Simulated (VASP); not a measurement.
**Ti4O3 under changes of volume**

One of the cells (10.476 Å³/atom); the others are scaled copies at fixed shape and fractional positions:

```
CELL_PARAMETERS angstrom
-2.12016 2.12016 4.07852
2.12016 -2.12016 4.07852
2.12016 2.12016 -4.07852
ATOMIC_POSITIONS crystal
Ti 0.72741 0.72741 0.00000
Ti 0.50000 0.00000 0.50000
Ti 0.27259 0.27259 0.00000
Ti 0.00000 0.50000 0.50000
O 0.25000 0.75000 0.50000
O 0.00000 0.00000 0.00000
O 0.75000 0.25000 0.50000
```

The cell comes from a database or a generator and needn't be the stable form of this composition.

* Program: VASP 6.6.1
* Functional: PBE
* Potentials or basis: VASP PAW PBE potentials, release 64 (Ti_sv, O)
* Cutoff: 520 eV
* k mesh: 9 × 9 × 9
* Occupations: fermi-dirac, width 0.05 eV
* Spin: no spin polarisation

```tsv
volume (Å³/atom)	energy over the lowest point (meV/atom)	pressure (GPa)	largest force (eV/Å)
10.049	41.07	17.9	0.273
10.262	20.79	12.3	0.275
10.476	?	?	?
10.904	0.00	-1.5	0.272
11.118	4.25	-5.2	0.270
```

Question: What does the run at 10.476 Å³/atom give?

Answer: Energy over the lowest point 7.65 meV/atom; pressure 7.2 GPa; largest force 0.275 eV/Å.

Worked out: A Birch-Murnaghan fit of order 2 (a polynomial in V^(-2/3)) to the other rows has its minimum at 10.83 Å³/atom with B0 = V·E''(V) = 207 GPa at fixed shape and positions, which overstates the stiffness. It gives 7.64 meV/atom at 10.476 Å³/atom, against the run's 7.65, and -dE/dV = 7.4 GPa, against 7.2.

Energies are extrapolated to zero smearing.

Run times: 5 timed runs behind this (PBE equation of state; inputs of 7 atoms) took 7.5 to 9.5 min of wall time each (median 8.2 min), on one MPI rank of AMD EPYC 7R43 (Zen 3). Launch command: `mpirun -np 1 vasp_std > vasp.out`. The hosts were shared, so the times are rough.
